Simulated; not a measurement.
**Sn$_{3}$Bi: pressure against volume**

Sn$_{3}$Bi, Fm-3m, a = 7.734 Å. The structure is a Materials Project entry; whether it is the stable form wasn't checked. The program: PBE, PAW, 420 eV, Γ-centred 10×10×10 mesh on 4 atoms, Gaussian smearing 0.10 eV; no spin polarisation. Symmetry fixes shape and atoms, so the cell is only scaled; pressure is positive in compression.

| V (Å³/atom) | P (GPa) |
| --- | --- |
| 25.445 | 8.28 |
| 26.313 | 5.66 |
| 27.180 | 3.44 |
| 28.048 | 1.57 |
| 28.915 | -0.01 |
| 29.783 | -1.34 |
| 30.650 | ? |
| 31.807 | -3.68 |

Problem. Take V0 = 28.915 Å³/atom, count pressures from its P0 = -0.01 GPa, fit the third-order Birch–Murnaghan form to the other rows, and predict the missing pressure.

Solution. With the Eulerian strain f = ½[(V0/V)^(2/3) − 1] and y = (P − P0)/[3f(1 + 2f)^(5/2)], the form is the line y = B0 + 1.5 B0 (B0′ − 4) f. Rows (f, y): 0.04448, 50.2; 0.03244, 49.8; 0.02106, 49.3; 0.01025, 48.8; -0.00976, 47.7; -0.03079, 46.6. Means f = 0.01128, y = 48.733; Σ(Δf)² = 0.003859, ΣΔfΔy = 0.1882; the slope is their ratio. y = 48.18 + 48.77 f GPa, so B0 = 48.2 GPa and B0′ = 4 + 2 × (48.77)/(3 × 48.18) = 4.67. At V = 30.650, f = -0.01905, y = 47.25 and P = -2.46 GPa. The run gave -2.46 GPa, the same to the digits shown.

Spin–orbit coupling is left out, which can shift energies with elements as heavy as these.

Wall time of the runs with 4 atoms in the input, where recorded: PBE single point (7 runs), 9.5 to 11 s each; PBE cell relaxation, 48 s. They ran on one thread of Arm Neoverse V1. Launch command: `dft run input.yaml --threads 1 --pin off --max-ram 2560MiB --backend cpu --events-out ev --progress --plain --runs-dir out`. This isn't a like-for-like benchmark. The hosts were shared, and the program was a development build.
